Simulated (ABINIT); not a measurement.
Cu3Pt:

```xyz
4
Lattice="3.7100 0.0000 0.0000 0.0000 3.7100 0.0000 0.0000 0.0000 3.7100" Properties=species:S:1:pos:R:3 pbc="T T T"
Pt    0.0323   -0.0231   -0.0283
Cu    1.8665    1.8710    0.0204
Cu    1.8081    0.0221    1.8690
Cu    0.0403    1.8733    1.9442
```

The cell isn't the ideal one: atoms moved at random, drawn with an rms of 0.05 Å.

Base run:

- Program: ABINIT 10.8.3 (patched build)
- Functional: PBE
- Potentials or basis: JTH PAW PBE v2.0
- Cutoff: 707 eV
- k mesh: 7 × 7 × 7
- Occupations: fermi-dirac, width 0.05 eV
- Spin: no spin polarisation

Its results: band gap on the k mesh none (metal or under the smearing width); pressure 3.9 GPa; largest force 1.206 eV/Å.

**Question.** The run is repeated on the same cell with these changes: functional from PBE to PBEsol; potentials or basis from JTH PAW PBE v2.0 to PseudoDojo NC SR PBEsol v0.4.1 standard; cutoff from 707 eV to 1252 eV; valence electrons from 67 to 75. What comes out?

**Answer.** Band gap on the k mesh none (metal or under the smearing width); pressure -5.3 GPa; largest force 1.102 eV/Å.

Wall times with 4 atoms in the input: PBE single point, 24 min on one thread of Intel Xeon Platinum 8488C (Sapphire Rapids); PBEsol single point, 36 min on one thread of AMD EPYC 7R13 (Zen 3). Launch command: `abinit run.abi > log 2>&1`. The times give a sense of scale, and aren't a controlled comparison. The hosts were shared, so the times are rough.
